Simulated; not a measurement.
# How far is PAW off for B2W?

```
B W
1.0
     3.02239    0.00000    0.00000
    -1.51119    2.61746    0.00000
     0.00000    0.00000    3.38203
B W
2 1
Direct
  0.33333 0.66667 0.50000
  0.66667 0.33333 0.50000
  0.00000 0.00000 0.00000
```

Atoms are numbered in the order listed.

The cell is the one relaxed in the Materials Project (mp-10144), not relaxed further here; entries there can be hypothetical.

Spin–orbit coupling is left out, though it moves levels of the heavy atoms by tenths of an eV or more.

Levels of theory: DFT, PBE, PAW with the program's default frozen-core files, scalar-relativistic; DFT, PBE, all-electron LAPW, scalar-relativistic.

For PAW: a Γ-centred 13×13×10 k mesh, Fermi–Dirac smearing of 0.05 eV, cutoff 420 eV, no spin polarisation. LAPW targets a basis error of 1 meV/atom. The runs share mesh, smearing and spin set-up. Plane-wave (PAW) pressures include the program's estimate of the Pulay term.

Stress and pressure are positive in compression.

Levels count from the Fermi level.

PAW results:

| quantity | PAW |
| --- | --- |
| pressure (GPa) | -1.97 |
| stress xx (GPa) | -2.03 |
| stress zz (GPa) | -1.86 |
| highest filled level at H (eV) | -5.304 |
| lowest empty level at H (eV) | 1.101 |
| highest filled level at L (eV) | -4.493 |
| lowest empty level at L (eV) | 0.780 |

What does all-electron LAPW give for the same quantities?


```tsv
quantity	LAPW
pressure (GPa)	-1.90
stress xx (GPa)	-1.97
stress zz (GPa)	-1.78
highest filled level at H (eV)	-5.304
lowest empty level at H (eV)	1.101
highest filled level at L (eV)	-4.494
lowest empty level at L (eV)	0.780
```

Of two timed runs behind this (inputs of 3 atoms), the shorter took 26 s of wall time and the longer 41 s, on one thread (processor not recorded). Launch command: `dft run input.yaml --threads 1 --pin off --max-ram 3072MiB --backend cpu --events-out ev --progress --plain --runs-dir out`. The program was a development build.
